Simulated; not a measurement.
## SnAs under changes of volume

One of the cells (22.918 Å³/atom); the others are scaled copies at fixed shape and fractional positions:

```xyz
2
Lattice="0.0000 2.8405 2.8405 2.8405 0.0000 2.8405 2.8405 2.8405 0.0000" Properties=species:S:1:pos:R:3 pbc="T T T"
Sn    0.0000    0.0000    0.0000
As    2.8405    2.8405    2.8405
```

- Program: an electronic-structure code
- Functional: PBE
- Potentials or basis: built-in PAW
- Cutoff: 420 eV (not typed: the program's choice for these potentials)
- k mesh: 8 × 8 × 8
- Occupations: fermi-dirac, width 0.05 eV
- Spin: no spin polarisation

```tsv
volume (Å³/atom)	energy over the lowest point (meV/atom)	pressure (GPa)
21.543	87.76	10.8
22.002	60.23	8.6
22.460	38.69	6.6
22.918	22.39	4.9
23.377	10.75	3.3
23.835	?	?
24.294	0.00	0.5
```

Task: What does the run at 23.835 Å³/atom give?

Result: Energy over the lowest point 3.40 meV/atom; pressure 1.8 GPa.

Worked out: A Birch-Murnaghan fit of order 3 (a polynomial in V^(-2/3)) to the other rows has its minimum at 24.52 Å³/atom, just outside them, with B0 = V·E''(V) = 61 GPa and B' = 4.6. It gives 3.47 meV/atom at 23.835 Å³/atom, against the run's 3.40, and -dE/dV = 1.9 GPa, against 1.8.

Energies are extrapolated to zero smearing.

Time and hardware: 7 timed runs behind this (PBE single point; inputs of 2 atoms) needed 1.4 to 3 s of wall time each (median 2.1 s), on one thread of Intel Xeon at 2.3 GHz. Launch command: `dft run input.yaml --threads 1 --pin off --max-ram 3584MiB --backend cpu --events-out ev --progress --plain --runs-dir out`. The hosts were shared, so the times are rough. The program was a development build.
